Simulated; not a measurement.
# Sensitivity of the gradients in GaBO3 to the input

Cell: a measured structure from the Crystallography Open Database (COD) whose atoms were relaxed with PBE, the cell held.

Space group R-3c:H (No. 167); a = 4.5659, c = 14.1764 Å, γ = 120.00°.

| site | Wyckoff | site symmetry | x | y | z |
| --- | --- | --- | --- | --- | --- |
| Ga | 6b | -3. | 0.0000 | 0.0000 | 0.5000 |
| B | 6a | 32 | 0.0000 | 0.0000 | 0.7500 |
| O | 18e | .2 | 0.9681 | 0.6348 | 0.0833 |

One atom of each set is listed; the run and its k-mesh use a cell of 10 atoms with edges of 5.41, 5.41, 5.41 Å.

Reference run. Level of theory: DFT, PBE, plane waves and PAW, scalar-relativistic, 420 eV cutoff, Γ-centred 5×5×5 k-points, Fermi–Dirac smearing 0.02 eV.

Question: The input is changed as follows: `basis.ecutwfc`: not typed → 200 eV; `hamiltonian.xc`: pbe → rpbe; `kpoints.mp_grid.shift`: not typed → [0.5, 0.5, 0.5]. What happens to V_zz (10²¹ V/m²) and η?

Answer: 

```csv
site,V_zz reference,η reference,V_zz changed,η changed
Ga,-1.78,0.00,-1.18,0.00
B,2.71,0.00,1.35,0.00
O,-9.25,0.13,-7.28,0.06
```

The largest change of V_zz is on O, from -9.25 to -7.28. In per cent, |V_zz| changes by -34 on Ga, -50 on B, -21 on O (all sites that start above 0.5). At these positions, which the reference run relaxed to, the changed run has forces up to 1.7 eV/Å, so its atoms aren't at their own equilibrium. Its pressure is 44 GPa, against 9 GPa in the reference run. New warnings: cutoff below recommended. In the changed run the cutoff of 200 eV lies below the one recommended for these PAW files, so its values aren't converged ones.

On the reference run: At this cell the PBE pressure is 9 GPa, so with PBE the cell would grow if it were relaxed.

Cost: of two timed runs behind this (inputs of 10 atoms), the shorter needed 4.6 s of wall time and the longer 16 s, on one thread of Arm Neoverse V1. Launch command: `dft run input.yaml --threads 1 --pin off --max-ram 3072MiB --backend cpu --events-out ev --progress --plain --runs-dir out`. The hosts were shared, and the program was a development build.
